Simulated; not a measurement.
**Calculated electrostatic potentials at the Li nuclei for Li₂GeF₆**

Cell: a COD entry, ions relaxed with PBE at fixed cell.

```cif
data_structure
_symmetry_space_group_name_H-M 'P 1'
_symmetry_Int_Tables_number 1
_cell_length_a 8.4100
_cell_length_b 8.4100
_cell_length_c 4.6200
_cell_angle_alpha 90.000
_cell_angle_beta 90.000
_cell_angle_gamma 120.000
_cell_volume 282.99
loop_
_atom_site_label
_atom_site_type_symbol
_atom_site_fract_x
_atom_site_fract_y
_atom_site_fract_z
_atom_site_occupancy
Li1 Li 0.70260 0.70260 0.50000 1
Li2 Li 0.29740 0.00000 0.50000 1
Li3 Li 0.00000 0.29740 0.50000 1
Li4 Li 0.36729 0.36729 0.00000 1
Li5 Li 0.63271 0.00000 0.00000 1
Li6 Li 0.00000 0.63271 0.00000 1
Ge7 Ge 0.00000 0.00000 0.00000 1
Ge8 Ge 0.33333 0.66667 0.51125 1
Ge9 Ge 0.66667 0.33333 0.48875 1
F10 F 0.09678 0.88998 0.77825 1
F11 F 0.11002 0.20680 0.77825 1
F12 F 0.79320 0.90322 0.77825 1
F13 F 0.88998 0.09678 0.22175 1
F14 F 0.20680 0.11002 0.22175 1
F15 F 0.90322 0.79320 0.22175 1
F16 F 0.22308 0.76341 0.28828 1
F17 F 0.23659 0.45967 0.28828 1
F18 F 0.54033 0.77692 0.28828 1
F19 F 0.76341 0.22308 0.71172 1
F20 F 0.45967 0.23659 0.71172 1
F21 F 0.77692 0.54033 0.71172 1
F22 F 0.45134 0.57870 0.73505 1
F23 F 0.42130 0.87264 0.73505 1
F24 F 0.12736 0.54866 0.73505 1
F25 F 0.57870 0.45134 0.26495 1
F26 F 0.87264 0.42130 0.26495 1
F27 F 0.54866 0.12736 0.26495 1
```

Sites (sets of like atoms) are named by element and the number of their first atom in this list.

All values are calculated (DFT, PBE, plane waves and PAW, scalar-relativistic, 420 eV cutoff, Γ-centred 3×3×5 k-points, Fermi–Dirac smearing 0.02 eV), not measured.

The potential at a nucleus is that of all electrons and the other nuclei. A higher potential binds the core electrons more strongly, so differences between sites of one element are the initial-state part of core-level shifts.

Task: Rank the Li sites by the potential at the nucleus, lowest first, and give each against the lowest.
A. atom 1: 6 F at 1.95–2.13 Å
B. atom 4: 6 F at 1.98–2.15 Å

Result: A (0.00 V), B (0.25 V).

Time and hardware: the run behind this (27 atoms in its input) took 5.2 min (wall time) on one thread of Arm Neoverse V1. The command was `dft run input.yaml --threads 1 --pin off --max-ram 3072MiB --backend cpu --events-out ev --progress --plain --runs-dir out`. The host was shared with other jobs. The program was a development build.
